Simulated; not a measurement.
## WO₃: the gap under strain, fitted and tested

Plane-wave DFT, PBE+U, scalar-relativistic PAW potentials, cutoff 420 eV, no spin-orbit coupling; no spin polarisation. U_eff = 6.2 eV on W. WO₃ in space group Pm-3m, which needn't be the usual phase of this composition. Uniaxial strain along a; b, c and atoms relaxed (conventional cell); Kohn–Sham gaps sought over the whole zone.

```tsv
strain (%)	space group	gap (eV)
-6.0	P4/mmm	0.967
-4.0	P4/mmm	?
-2.0	P4/mmm	1.032
+0.0	Pm-3m	1.061
+2.0	P4/mmm	0.987
+4.0	P4/mmm	0.913
+6.0	P4/mmm	0.838
```

Question: Fit the given gaps and predict the missing one.

Answer: Next to zero the slopes are +14 meV per % on the compressed side and -37 on the stretched side. The slope drops at zero, where the strain lowers the symmetry and can split a degenerate edge, with another member setting the gap on each side, so only the side of the missing row is fitted, by a line: E_g = 1.062 +0.0158 ε eV (ε in %; scatter 1 meV). At -4.0 % this gives 0.999 eV; the run gave 1.001 eV, 2 meV away. The fit holds.

Spin-orbit coupling, left out, matters for bands of heavy elements.

Cost: about 2.2 core-minutes for the runs cited, on Intel Xeon 6975P-C (Granite Rapids) (shared hosts).